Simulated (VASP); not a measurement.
LiRh, 2 atoms in the cell. The structure is hexagonal, space group P-6m2 (No. 187). Conventional cell: a = 2.652 Å, b = 2.652 Å, c = 4.327 Å, α = 90.00°, β = 90.00°, γ = 120.00°. Around Rh (site symmetry -6m2) lie 6 Li at 2.65 Å and 6 Rh at 2.65 Å. Around Li (site symmetry -6m2) lie 6 Rh at 2.65 Å and 6 Li at 2.65 Å. The cell comes from a database or a generator and needn't be the stable form of this composition.

| Quantity | Value |
| --- | --- |
| Program | VASP 6.6.1 |
| Task | single point |
| Functional | PBE |
| Potentials or basis | VASP PAW PBE potentials, release 64 (Rh_pv, Li_sv) |
| Cutoff | 520 eV |
| k mesh | 11 × 11 × 6 |
| Occupations | gaussian, width 0.02 eV |
| Spin | no spin polarisation |
| Further INCAR settings | ALGO = Normal; EDIFF = 1e-06; NBANDS = 16 |

Potentials or basis: VASP PAW PBE potentials, release 64 (Rh_pv, Li_sv).

Launch:

```sh
$ cat potpaw_PBE.64/Rh_pv/POTCAR potpaw_PBE.64/Li_sv/POTCAR > POTCAR
$ mpirun -np 1 vasp_std > vasp.out
```

Hardware: 1 thread of Intel(R) Xeon(R) Platinum 8559C (Emerald Rapids), on a shared host.

Question: How long does it take, and how much memory?

Answer: It took 13 s on 1 thread of Intel(R) Xeon(R) Platinum 8559C (Emerald Rapids), with other jobs on the host, peak memory 0.15 GiB. Counts: scf iterations 13, k points 64.
